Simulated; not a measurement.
# CdCu2GeSe4: a single point and what it writes

One self-consistent run on CdCu2GeSe4 (a database entry, slightly rescaled), nothing relaxed, to see its forces and stress, its levels, and how its atoms share the electrons.

Computed, not measured: unnamed code, DFT, PBE0, no spin polarisation, plane waves, PAW.

**Experimental background.**

“Specific features of band structure and optical anisotropy of Cu2CdGeSe4 quaternary compounds”, 2013, arxiv:1311.6753 reports, for a bulk crystal of CdCu2GeSe4 at 300 K: band gap 1.2 eV (direct).

How close the calculation comes is told below.

## Step 1: The system as given

Symmetry: I-42m, No. 121, tetragonal system. The conventional cell has a = 5.828 Å, b = 5.828 Å, c = 11.206 Å, α = 90.00°, β = 90.00°, γ = 90.00°. Ge (site symmetry -42m) is surrounded by 4 Se at 2.41 Å. Cu (site symmetry -4) has 4 Se at 2.44 Å as nearest neighbours. Around Se (site symmetry m) lie 1 Ge at 2.41 Å and 2 Cu at 2.44 Å and 1 Cd at 2.69 Å. Cd (site symmetry -42m) has 4 Se at 2.69 Å as nearest neighbours.

The coordinates stand in the input below.

## Step 2: The calculation

Contents of input.yaml:

```yaml
crystal:
  lattice:
    - [0.0, 5.827589, 0.0]
    - [5.827589, 0.0, 0.0]
    - [2.913795, 2.913795, -5.602979]
  atoms:
    - { symbol: Ge, position: [0.5, 0.5, 0.0] }
    - { symbol: Cu, position: [0.25, 0.75, 0.5] }
    - { symbol: Cu, position: [0.75, 0.25, 0.5] }
    - { symbol: Se, position: [0.4042, 0.4042, 0.7326] }
    - { symbol: Se, position: [0.5958, 0.1368, 0.2674] }
    - { symbol: Se, position: [0.8632, 0.8632, 0.7326] }
    - { symbol: Se, position: [0.1368, 0.5958, 0.2674] }
    - { symbol: Cd, position: [0.0, 0.0, 0.0] }
  symmetry: { tolerance: 0.0003 }
kpoints:
  mp_grid: { grid: [2, 2, 2], shift: [0, 0, 0] }
magnetization:
  spin_polarized: false
scf:
  occupations: { method: methfessel_paxton, width: 0.0341 }
hamiltonian:
  pseudopotentials: { kind: paw }
  xc: pbe0
basis:
  ecutwfc: 420
  fft_grid_basis: typed
output:
  forces: true
  stress: true
  eigenvalues: true
  bader: true
  populations: true
  elf: true
  write_potential: true
  volumetric_format: npy
  dos:
    e_range: [-12, 8]
    de: 0.05
    projected: { site_lists: { Cd: [Cd], Cu: [Cu], Ge: [Ge], Se: [Se] } }
    method: { smearing: { sigma: 0.1, scheme: gaussian } }
```

Standard output:

```text
Warning: output.stress: scf.convergence.dr2_threshold = 1e-7 eV (the SCF's general default) is looser than the 8e-10 eV advised for a printed stress (1e-10 eV for each atom of the cell: 8). What an SCF threshold leaves in a stress goes as its square root, and in the free energy as the threshold itself, and one threshold admits the most on a small cell: of the crystals measured, under no hybrid functional and no lock of the moments, on runs that ended without the residual-converged pass, on stresses that held no estimate of that error, the worst erred by over 100 MPa in a component at 1e-7 eV an atom and by under 5 at 1e-10. Set scf.convergence.dr2_threshold to 8e-10 eV or tighter. The threshold is an SCF's pass mark: one that does not reach it within its budget of iterations ends unconverged, or closes short of it on a stop that the run arms, and scf.convergence.dr2_threshold's page says what that costs each kind of run
Warning: output.stress: scf.exx.energy_threshold = 1e-6 eV is looser than the 8e-8 eV advised for a stress under a hybrid functional (1e-8 eV for each atom of the cell: 8). Every SCF of the exchange loop can meet its threshold on dr2 while the loop round them stops early: no threshold on dr2 bounds what that leaves in the stress. Set scf.exx.energy_threshold to 8e-8 eV or tighter. The threshold is the loop's pass mark: a loop that does not reach it within its budget of cycles ends unconverged, and scf.exx.energy_threshold's page has the law
Warning: RAYON_NUM_THREADS=2 ignored (pool sized by the plan → 2); use --threads N
Engine: dft, x86_64-unknown-linux-gnu
Pseudopotentials: kind: paw
Pseudopotential: Ge, paw, valence charge 14, recommended cutoff 420 eV (normal), Ge.paw
Pseudopotential: Cu, paw, valence charge 19, recommended cutoff 420 eV (normal), Cu.paw
Pseudopotential: Se, paw, valence charge 16, recommended cutoff 420 eV (normal), Se.paw
Pseudopotential: Cd, paw, valence charge 20, recommended cutoff 420 eV (normal), Cd.paw
Functional definition: PBE0
  parameter a = 0.25
  parameter kappa = 0.804
  parameter beta = 0.06672455060314922
  exchange = (1 - a)*pbe_x(kappa = kappa, mu = beta*pi^2/3) + a*exact_x
  correlation = pbe_c(beta = beta)
Crystal: 8 atoms, lattice volume = 190.282 Å³
Basis set: ecut = 420 eV, 3699 PW (Γ), exchange–correlation on 80×80×96 points (8 copies of the dense FFT grid, shifted against one another)
Bands: 82, of which v1, the nominal top of the filled ones, is band 68 counted from 1 (67 counted from 0)
Symmetry: 8 space group operations
Space group: I-42m (ITA 121), of the structure as read, at distance tolerance 1.7e-3 Å
k-points: 4 of 8
Non-local potential: Ge, projectors of the file, l = 0: 2, l = 1: 2, l = 2: 3, l = 3: 1
Non-local potential: Cu, projectors of the file, l = 0: 3, l = 1: 2, l = 2: 3, l = 3: 1
Non-local potential: Se, projectors of the file, l = 0: 2, l = 1: 2, l = 2: 3, l = 3: 1
Non-local potential: Cd, projectors of the file, l = 0: 3, l = 1: 2, l = 2: 2, l = 3: 1
PAW form: soft (Blöchl's): semilocal exchange-correlation on the pseudo side does not see the compensation charge
PAW frozen core: Ge, regenerated for the run's functional, and the local potential with it (the file was generated under x = pbe(κ = 0.804, μ = 0.2195149727645171), c = pbe(β = 0.06672455060314922))
PAW frozen core: Cu, regenerated for the run's functional, and the local potential with it (the file was generated under x = pbe(κ = 0.804, μ = 0.2195149727645171), c = pbe(β = 0.06672455060314922))
PAW frozen core: Se, regenerated for the run's functional, and the local potential with it (the file was generated under x = pbe(κ = 0.804, μ = 0.2195149727645171), c = pbe(β = 0.06672455060314922))
PAW frozen core: Cd, regenerated for the run's functional, and the local potential with it (the file was generated under x = pbe(κ = 0.804, μ = 0.2195149727645171), c = pbe(β = 0.06672455060314922))
PAW one-centre angular grid: Ge, 590 points (default); XC on 64 Gauss nodes
PAW one-centre angular grid: Cu, 590 points (default); XC on 64 Gauss nodes
PAW one-centre angular grid: Se, 590 points (default); XC on 64 Gauss nodes
PAW one-centre angular grid: Cd, 590 points (default); XC on 64 Gauss nodes
Initial density: superposition of atomic densities (neutral atoms: chi_scale 0, normalization atom), corrected by the library's trained network
Initial wavefunctions: pseudopotential atomic-orbital guess
Functional: x = pbe(κ = 0.804, μ = 0.2195149727645171), c = pbe(β = 0.06672455060314922), warm-up for x = 0.75 pbe(κ = 0.804, μ = 0.2195149727645171) + 0.25 exact, c = pbe(β = 0.06672455060314922)
SCF iter   1: F=—  HF=-47678.599889 eV  |F-HF|=—  |Δ(HF+E_count)|=         —  Δρ=3.73e-3  dr2=1.98e-2  ethr=1.77e-3  ⟨swp⟩=8.0  Hψ=1446  notcnv=0  reapply=1
preconditioner: auto → none  [insulator: Δε(μ)=0.417 eV  Ē_g=9.827 eV  σ=0.034 eV  W_gap=0.55  n_scr=60 (ndim 8)  ℏωp=21.2 eV  f_vac=0.155  D(μ)=15.99/eV (n_scr^D=186)]
SCF iter   2: F=—  HF=-47678.610484 eV  |F-HF|=—  |Δ(HF+E_count)|=   1.06e-2  S|Δr|=    0.00e0  Δρ=7.00e-3  dr2=7.29e-2  ethr=1.46e-5  ⟨swp⟩=4.8  Hψ=903  notcnv=0  defer=2
iter 3 solved again at ethr=1.13e-6 eV; its pass at ethr=1.46e-5 eV (dr2=1.54e-3 eV) is discarded
SCF iter   3: F=—  HF=-47678.597383 eV  |F-HF|=—  |Δ(HF+E_count)|=   1.31e-2  S|Δr|=    0.00e0  Δρ=1.08e-3  dr2=1.54e-3  ethr=1.13e-6  ⟨swp⟩=2.2  Hψ=1457  notcnv=0
SCF iter   4: F=—  HF=-47678.597263 eV  |F-HF|=—  |Δ(HF+E_count)|=   1.20e-4  S|Δr|=    0.00e0  Δρ=2.21e-4  dr2=5.14e-5  ethr=1.13e-6  ⟨swp⟩=3.0  Hψ=642  notcnv=0
SCF iter   5: F=—  HF=-47678.597321 eV  |F-HF|=—  |Δ(HF+E_count)|=   5.80e-5  S|Δr|=    0.00e0  Δρ=3.73e-5  dr2=3.45e-6  ethr=3.78e-8  ⟨swp⟩=3.8  Hψ=719  notcnv=0
SCF iter   6: F=—  HF=-47678.597322 eV  |F-HF|=—  |Δ(HF+E_count)|=   5.99e-7  S|Δr|=    0.00e0  Δρ=1.50e-5  dr2=3.97e-7  ethr=2.54e-9  ⟨swp⟩=4.0  Hψ=782  notcnv=0
SCF iter   7: F=—  HF=-47678.597322 eV  |F-HF|=—  |Δ(HF+E_count)|=   2.48e-7  S|Δr|=    0.00e0  Δρ=5.10e-6  dr2=4.37e-8  ethr=2.92e-10  ⟨swp⟩=3.2  Hψ=712  notcnv=0
SCF iter   8: F=—  HF=-47678.597322 eV  |F-HF|=—  |Δ(HF+E_count)|=   2.86e-8  S|Δr|=    0.00e0  Δρ=1.66e-6  dr2=7.77e-9  ethr=3.21e-11  ⟨swp⟩=3.8  Hψ=770  notcnv=0
SCF iter   9: F=—  HF=-47678.597322 eV  |F-HF|=—  |Δ(HF+E_count)|=   6.93e-9  S|Δr|=    0.00e0  Δρ=9.19e-7  dr2=3.44e-9  ethr=5.71e-12  ⟨swp⟩=3.8  Hψ=785  notcnv=0
[... 1 line left out ...]
SCF 1 converged in 10 iterations: F = -47678.597322 eV  dr2 = 8.24e-11
Initial density: handed on by an earlier stage of this run
Initial wavefunctions: those handed on with the density
Functional: x = 0.75 pbe(κ = 0.804, μ = 0.2195149727645171) + 0.25 exact, c = pbe(β = 0.06672455060314922)
Frozen-core exchange: fock
[... 2 lines left out ...]
preconditioner: auto → none  [insulator: Δε(μ)=0.794 eV  Ē_g=12.563 eV  σ=0.034 eV  W_gap=1.00  n_scr=60 (ndim 8)  ℏωp=21.2 eV  f_vac=0.155  D(μ)=-0.00/eV (n_scr^D=0)]
[... 10 lines left out ...]
SCF 2 converged in 11 iterations: F = -47686.915771 eV  dr2 = 4.96e-9
  Residual-converged pass: ⟨swp⟩=3.0  Hψ=741  notcnv=0  max |occ|·‖R‖ = 6.1e-6 eV (tolerance 6.7e-6 eV)  dr2=4.67e-9  dr2_onsite=1.79e-9  max |Δocc| = 1.9e-23
hybrid outer 1: dexx = +1.996e-1 eV, tail = 7.66e-2 eV
Frozen-core exchange: fock
[... 1 line left out ...]
preconditioner: auto → none  [insulator: Δε(μ)=1.546 eV  Ē_g=12.303 eV  σ=0.034 eV  W_gap=1.00  n_scr=60 (ndim 8)  ℏωp=21.2 eV  f_vac=0.161  D(μ)=-0.00/eV (n_scr^D=0)]
[... 3 lines left out ...]
SCF 3 stopped early in 4 iterations: F = -47687.131854 eV  dr2 = 3.13e-5
  Residual-converged pass: ⟨swp⟩=3.5  Hψ=1028  notcnv=0  max |occ|·‖R‖ = 6.2e-6 eV (tolerance 6.7e-6 eV)  dr2=3.13e-5  dr2_onsite=1.32e-6  max |Δocc| = 2.7e-224
hybrid outer 2: dexx = +3.602e-3 eV, tail = 4.20e-4 eV, Δε = 2.91e-1 eV (about 1.61e-2 eV left of the loop's levels), ΔF = 1.68e-1 eV/Å (tail 4.09e-2)
Frozen-core exchange: fock
[... 1 line left out ...]
preconditioner: auto → none  [insulator: Δε(μ)=1.546 eV  Ē_g=12.286 eV  σ=0.034 eV  W_gap=1.00  n_scr=60 (ndim 8)  ℏωp=21.2 eV  f_vac=0.163  D(μ)=-0.00/eV (n_scr^D=0)]
[... 3 lines left out ...]
SCF iter   5: F=—  HF=-47687.131966 eV  |F-HF|=—  |Δ(HF+E_count)|=   3.83e-8  S|Δr|=    0.00e0  Δρ=1.69e-6  dr2=3.10e-7  ethr=8.16e-11  ⟨swp⟩=3.0  Hψ=698  notcnv=0
SCF iter   6: F=—  HF=-47687.131968 eV  |F-HF|=—  |Δ(HF+E_count)|=   1.97e-6  S|Δr|=    0.00e0  Δρ=7.42e-6  dr2=8.72e-8  ethr=7.29e-12 (applied; sched 3.04e-12)  ⟨swp⟩=5.0  Hψ=1180  notcnv=0
SCF iter   7: F=—  HF=-47687.131968 eV  |F-HF|=—  |Δ(HF+E_count)|=   2.21e-8  S|Δr|=    0.00e0  Δρ=1.36e-6  dr2=1.32e-8  ethr=5.25e-12 (applied; sched 3.04e-12)  ⟨swp⟩=4.0  Hψ=864  notcnv=0
SCF iter   8: F=—  HF=-47687.131968 eV  |F-HF|=—  |Δ(HF+E_count)|=  6.18e-10  S|Δr|=    0.00e0  Δρ=1.96e-7  dr2=1.05e-8  ethr=4.03e-12 (applied; sched 1.68e-12)  ⟨swp⟩=3.0  Hψ=660  notcnv=0
Mixer restart at iter 8: flushing history
SCF iter   9: F=—  HF=-47687.131968 eV  |F-HF|=—  |Δ(HF+E_count)|=   4.74e-8  S|Δr|=    0.00e0  Δρ=1.29e-6  dr2=3.03e-9  ethr=4.81e-12 (applied; sched 1.00e-12)  ⟨swp⟩=4.2  Hψ=784  notcnv=0
SCF iter  10: F=-47687.131968 eV  HF=-47687.131968 eV  |F-HF|=9.75e-10  |Δ(HF+E_count)|=   2.10e-9  S|Δr|=    0.00e0  Δρ=6.59e-7  dr2=8.15e-10  ethr=4.25e-12 (applied; sched 1.00e-12)  ⟨swp⟩=4.0  Hψ=696  notcnv=0
SCF 4 converged in 10 iterations: F = -47687.131968 eV  dr2 = 8.15e-10
  Residual-converged pass: ⟨swp⟩=3.8  Hψ=839  notcnv=0  max |occ|·‖R‖ = 2.3e-7 eV (tolerance 2.7e-7 eV)  dr2=8.04e-10  dr2_onsite=4.84e-10  max |Δocc| = 9.6e-230
hybrid outer 3: dexx = +7.942e-6 eV, tail = 8.13e-7 eV, Δε = 2.00e-3 eV (about 7.99e-5 eV left of the loop's levels), ΔF = 5.84e-3 eV/Å (tail 1.23e-3)
Frozen-core exchange: fock
SCF iter   1: F=—  HF=-47687.131968 eV  |F-HF|=—  |Δ(HF+E_count)|=         —  Δρ=1.41e-6  dr2=2.91e-9  ethr=3.30e-10  ⟨swp⟩=8.0  Hψ=737  notcnv=0
preconditioner: auto → none  [insulator: Δε(μ)=1.547 eV  Ē_g=12.286 eV  σ=0.034 eV  W_gap=1.00  n_scr=60 (ndim 8)  ℏωp=21.2 eV  f_vac=0.163  D(μ)=-0.00/eV (n_scr^D=0)]
SCF iter   2: F=—  HF=-47687.131968 eV  |F-HF|=—  |Δ(HF+E_count)|=  5.82e-11  S|Δr|=    0.00e0  Δρ=1.79e-6  dr2=4.47e-9  ethr=5.10e-12 (applied; sched 2.11e-12)  ⟨swp⟩=4.2  Hψ=824  notcnv=0
SCF iter   3: F=-47687.131968 eV  HF=-47687.131968 eV  |F-HF|=5.82e-11  |Δ(HF+E_count)|=   2.44e-9  S|Δr|=    0.00e0  Δρ=3.23e-7  dr2=1.08e-10  ethr=4.08e-12 (applied; sched 2.11e-12)  ⟨swp⟩=4.0  Hψ=666  notcnv=0  defer=1
SCF 5 converged in 3 iterations: F = -47687.131968 eV  dr2 = 1.08e-10
  Residual-converged pass: ⟨swp⟩=3.0  Hψ=822  notcnv=0  max |occ|·‖R‖ = 2.3e-7 eV (tolerance 2.7e-7 eV)  dr2=1.03e-10  dr2_onsite=3.55e-11  max |Δocc| = 9.3e-232
hybrid outer 4: dexx = +5.472e-10 eV, tail = 3.12e-10 eV, Δε = 7.08e-5 eV (about 1.21e-5 eV left of the loop's levels), ΔF = 3.35e-4 eV/Å (tail 7.84e-5)
hybrid SCF converged: 4 outer / 28 inner (+10 warm-up), last move |dexx| = 5.47e-10 eV, tail = 3.12e-10 eV
Stability not checked: this state was not tested for a lower state beside it, because the functional holds exact exchange (a hybrid, or Hartree-Fock), whose exchange loop this test does not read (fock_operator; see scf.lower_state_search)
Free energy (F): -47687.131968 eV
Frozen-core exchange: fock
Harris-Foulkes:  -47687.131968 eV  (|F-HF|=5.82e-11)
Internal energy: -47687.131968 eV  (E = F + TS)
E sigma→0 (E₀):  -47687.131968 eV
Fermi energy:    8.129057 eV
Step filling:    the computed levels leave a gap of 1.5471 eV = 45.4 smearing widths at the electron count; against every level under it full and every level over it empty, smearing changes F+E_penalty+E_count by +1.31e-223 meV and its σ→0 estimate by -3.36e-221 meV
--- Per-component energies (eV) ---
  E_band       = -3651.188431
  E_kinetic    = 1687.862090
  E_local      = -27329.813811  (includes V_loc(G=0)·N_el)
  E_nonlocal   = -1106.219595
  E_hartree    = 12723.825651
  E_xc         = -648.389700
  E_vxc        = -695.672128  (∫ρ·V_xc dr)
  E_exx        = -691.297799  (= α·E_x^exact, valence–valence)
  E_paw        = -16618.366174  (= ΣΔE_a)
  E_vpaw       = -272.398434  (= ΣTr[D̂ρ^β])
  E_aug_tail   = -0.001516  (compensation charges beyond the density's cutoff)
  E_ewald      = -15698.864889
  E_core_change = -5.866221  (= ΣΔE_core)
  E_smearing   = 0.000000  (= −TS)
  E_closure    = -0.000002  (closes the sum)
  Σ components = -47687.131968   (vs F -47687.131968, Δ=0.00e0)
--- Forces (eV/Å), atoms counted from 1 ---
  atom   1  Ge     0.00000000     0.00000000    -0.00000000
  atom   2  Cu    -0.00000000     0.00000000     0.00000000
  atom   3  Cu    -0.00000000     0.00000000     0.00000000
  atom   4  Se     0.07289962     0.07289962    -0.25570592
  atom   5  Se     0.07289960    -0.07289962     0.25570593
  atom   6  Se    -0.07289960    -0.07289960    -0.25570594
  atom   7  Se    -0.07289962     0.07289960     0.25570593
  atom   8  Cd     0.00000000     0.00000000    -0.00000000
  max |Σ_I F_I| component: 7.37e-17 eV/Å
--- Stress (GPa, compression-positive) ---
       -1.145639      -0.000000       0.000000
       -0.000000      -1.145639       0.000000
        0.000000       0.000000      -1.482010
  P = ⅓ Tr σ = -1.2578 GPa (-12.578 kbar)
--- Band table (eV) ---
  k-point 0: bands = ["-109.3930", "-109.3930", "-100.3465", "-65.2303", "-65.2303", "-65.2300", "-65.2300", "-65.1923", "-65.1923", "-60.0996", "-60.0527", "-60.0527", "-44.0955", "-44.0953", "-44.0953", "-44.0953", "-44.0599", "-44.0598", "-44.0597", "-44.0597", "-44.0376", "-44.0376", "-44.0375", "-44.0375", "-43.9286", "-43.9286", "-43.9286", "-43.9285", "-43.9285", "-43.9285", "-43.9285", "-43.9285", "-21.2152", "-21.2152", "-21.2104", "-21.1819", "-21.1792", "-8.1453", "-6.6488", "-6.6310", "-6.6310", "-2.4922", "-2.4181", "-2.4181", "-2.4160", "-2.3762", "-1.7411", "2.1369", "2.2787", "2.6796", "2.8652", "2.8652", "3.4391", "3.7060", "3.7060", "3.7887", "4.7393", "4.7393", "4.8406", "4.8997", "4.9001", "4.9001", "4.9426", "5.2956", "5.4069", "7.3550", "7.3550", "7.3551", "8.9022", "10.8573", "12.0271", "12.2545", "12.6972", "12.6972", "13.9156", "14.0093", "14.0093", "16.0420", "16.3271", "16.3271", "16.3874", "16.5356"]
[... 3 lines left out ...]
--- Löwdin populations: 8 sites ---
  site symbol       q [e]
     0     Ge     13.4921
     1     Cu     18.4519
     2     Cu     18.4519
     3     Se     16.5757
     4     Se     16.5757
     5     Se     16.5757
     6     Se     16.5757
     7     Cd     18.7252
  spilling = 0.004236 (of n_electrons = 136.000000)
--- Bader charges: 8 sites ---
  site symbol  charge [e]  shift [e]
     0     Ge      1.0526     0.0010
     1     Cu      0.3977     0.0017
     2     Cu      0.3977     0.0017
     3     Se     -0.6741     0.0017
     4     Se     -0.6741     0.0017
     5     Se     -0.6741     0.0017
     6     Se     -0.6741     0.0017
     7     Cd      0.8485     0.0024
  estimated error of the sums over rays = 4.6e-4 e
```

It took 77 s on 2 threads of an x86-64 CPU, shared host; peak memory 1.5 GiB.

## Step 3: Forces and stress

The largest forces, with each atom's nearest neighbour:

```
atom  force (eV/Å)  nearest  distance (Å)   direction
 Se6         0.276      Ge1          2.41  towards it
 Se7         0.276      Ge1          2.41  towards it
 Se4         0.276      Ge1          2.41  towards it
 Se5         0.276      Ge1          2.41  towards it
```

Diagonalising the stress gives -1.48, -1.15, -1.15 GPa, so P = -1.26 GPa (positive in compression).

## Step 4: Total and projected density of states

Counts of states in windows (eV from the Fermi level; Gaussian smearing of 0.1 eV), total and projected:

| from | to | total | Cu d | Ge p | Se p |
| --- | --- | --- | --- | --- | --- |
| -7.0 | -6.0 | 1.17 | 0.05 | 0.18 | 0.72 |
| -6.0 | -5.0 | 8.61 | 1.09 | 0.95 | 5.40 |
| -5.0 | -4.0 | 8.46 | 4.01 | 0.16 | 4.09 |
| -4.0 | -3.0 | 10.48 | 8.09 | 0.09 | 1.99 |
| -3.0 | -2.0 | 7.59 | 4.32 | 0.20 | 2.66 |
| -2.0 | -1.0 | 4.88 | 1.87 | 0.06 | 2.71 |
| -1.0 | 0.0 | 0.78 | 0.24 | 0.00 | 0.51 |
| 0.0 | 1.0 | 0.25 | 0.00 | 0.00 | 0.05 |
| 1.0 | 2.0 | 0.50 | 0.01 | 0.01 | 0.22 |
| 2.0 | 3.0 | 2.01 | 0.06 | 0.24 | 0.86 |
| 3.0 | 4.0 | 2.67 | 0.01 | 0.82 | 0.55 |

On the mesh the valence top lies at -0.77 eV and the conduction bottom at 0.77 eV on this scale.

## Step 5: Atomic charges

Gathered by element (positive charge: electrons given up): Löwdin charges also hold the electrons that the projection spills.

```csv
element,atoms,Bader charge (e),Bader volume (Å³),Löwdin charge (e)
Ge,1,+1.05,16.5,+0.51
Cu,2,+0.40,15.8,+0.55
Se,4,-0.67,30.1,-0.58
Cd,1,+0.85,21.8,+1.27
```

The Löwdin projection spills 0.4 % of the electrons and depends on the orbitals chosen; where it disagrees with Bader's partition, neither is an observable.

## Step 6: Real-space fields

Maps in the plane spanned by a and b at height 0.000 along c (axes of the input's cell), one cell: a runs left to right (18 points from zero), b bottom to top (18 points), 90° apart. These are the smooth PAW fields, not the true ones near the nuclei.

Valence density. Ten steps from '0' (0.01 e/Å³) to '9' (57.20 e/Å³), finer at the low end (step k begins (100^(k/10) - 1)/99 of the way up):
```
763100000000000136
432000000000000023
110000000000000001
000000000000000000
000000000000000000
000000000100000000
000000012221000000
000000025752000000
000000127972100000
000000025752000000
000000012221000000
000000000100000000
000000000000000000
000000000000000000
110000000000000001
432000000000000023
763100000000000136
874100000000000147
```

ELF. Ten even steps from '0' (0.01) to '9' (0.92):
```
864211000000011246
543112100000121134
221134310001343112
111355421112455311
012455443334455421
001344543334544310
000124433233442100
000013330003331000
000013320802331000
000013330003331000
000124433233442100
001344543334544310
012455443334455421
111355421112455311
221134310001343112
543112100000121134
864211000000011246
985210000000001258
```

Atoms within 0.2 Å of the plane, in fractions of a and b: Ge at (0.50, 0.50), Cd at (0.00, 0.00).

Along short contacts, where the density is least:

```
contact  length (Å)  minimum at (fraction)  density (e/Å³)   ELF
Ge1–Se4       2.413                   0.45           0.572  0.68
Cu2–Se4       2.444                   0.45           0.412  0.22
Se4–Cd8       2.686                   0.53           0.349  0.28
```

```
fraction  Ge1–Se4  Cu2–Se4  Se4–Cd8
     0.2     5.19     8.96     4.65
     0.3     1.08      1.6     1.06
     0.4    0.593    0.459    0.555
     0.5     0.59    0.442    0.361
     0.6    0.747    0.695    0.461
     0.7     1.48     1.47     1.79
     0.8     6.65     6.44     7.94
```

(Smooth valence density in e/Å³ at fractions of each contact.)

## Step 7: Summary of results

| quantity | value |
| --- | --- |
| largest force | 0.276 eV/Å on Se |
| pressure | -1.3 GPa |
| formation energy (elements from separate runs) | -0.46 eV/atom |
| gap (mesh) | 1.55 eV, direct |
| Bader charges | Ge +1.05, Cu +0.40, Se -0.67, Cd +0.85 e |

It is gapped: 1.55 eV, direct at the points sampled; within 0.7 eV of the edges the states project mainly on Se p (62 %) and Cu d (35 %) below and Se p (37 %), Ge s (23 %) and Cd s (14 %) above. The pressure of -1.3 GPa says the cell is too large. With forces up to 0.28 eV/Å (on Se), a relaxation would move the atoms. By Bader's partition Ge gives up most (+1.05 e) and Se takes most (-0.67 e).

Measured gap of CdCu2GeSe4: 1.2 eV (direct; 300 K; “Specific features of band structure and optical anisotropy of Cu2CdGeSe4 quaternary compounds”, 2013, arxiv:1311.6753). This calculation gives 1.55 eV (+28.9 %). The calculation is for zero temperature, without spin-orbit coupling, at a pressure of -1.3 GPa, and reads a Kohn-Sham gap on the points sampled.

Limits of this run: hybrid functional on a coarse k mesh, so gap or metal on the mesh may not be true; the exchange threshold is loose for a stress; the SCF threshold is loose for a stress.
